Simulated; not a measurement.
A frame of TaAs₂ from dynamics at 1730 K, with the forces (eV/Å) computed on a k mesh in the last three columns. Level of theory: DFT PBE, scalar-relativistic, plane waves, PAW.

Cutoff 420 eV; k points 3×3×4 on the computed 18-atom cell (Γ-centred); Fermi–Dirac smearing, width 0.15 eV; no spin polarisation.

```xyz
18
Lattice="7.306 0.059 -0.072 0.059 7.430 -0.318 -0.072 -0.318 6.813" Properties=species:S:1:pos:R:3:forces:R:3 pbc="T T T"
Ta    2.263    3.163    5.980    0.910   -0.450    1.870
Ta    4.899    4.344    0.256    0.160   -2.110   -0.070
Ta    4.519    4.210    3.870   -1.290   -1.550   -0.690
Ta    2.038    0.477    1.780    0.660   -0.270   -0.460
Ta    7.296    6.529   -0.173   -2.180    1.700   -0.290
Ta    4.067    6.157    5.656    1.490    0.520    3.020
As    6.825    3.525    2.917    0.080   -0.520   -0.220
As    1.682    4.724    4.230    0.080    0.710   -1.120
As    5.230    2.002    5.024   -0.220    0.530   -0.720
As    5.076    1.494    0.400   -0.910   -0.600    0.940
As    3.049    2.325    2.910    0.580    1.610    0.290
As    6.164    6.055    4.088    1.320    1.290    1.000
As    0.800    0.987    5.886    0.240    0.000    0.800
As    2.243    5.579    0.810    1.720   -1.430   -0.360
As    4.742    6.342    1.796   -0.350    0.670   -0.290
As    2.455    7.168    4.243   -1.660    1.500   -3.130
As    6.920    0.821    2.421   -0.160   -0.340   -0.030
As    0.176    4.093    0.679   -0.470   -1.250   -0.530
```

Static pressure 3.1 GPa (no kinetic part), no gap on the mesh.

Counting as bonded all pairs within 1.2 times the summed covalent radii:

```json
{"atom → neighbour": "As → As", "mean count": "1.67", "mean length (Å)": "2.62", "spread (Å)": "0.16"}
{"atom → neighbour": "As → Ta", "mean count": "3.17", "mean length (Å)": "2.82", "spread (Å)": "0.29"}
{"atom → neighbour": "Ta → As", "mean count": "6.33", "mean length (Å)": "2.82", "spread (Å)": "0.29"}
{"atom → neighbour": "Ta → Ta", "mean count": "4.33", "mean length (Å)": "3.30", "spread (Å)": "0.40"}
```

Angles between all pairs of such bonds at an atom (mean ± spread): 98 ± 32° at As, 96 ± 34° at Ta.

Spin-orbit coupling is left out, which matters for the bands of heavy elements.

Cost: 1 run of about 4.3 core-minutes, on Intel Xeon Processor @ 2.50GHz (Skylake/Cascade Lake) (shared hosts).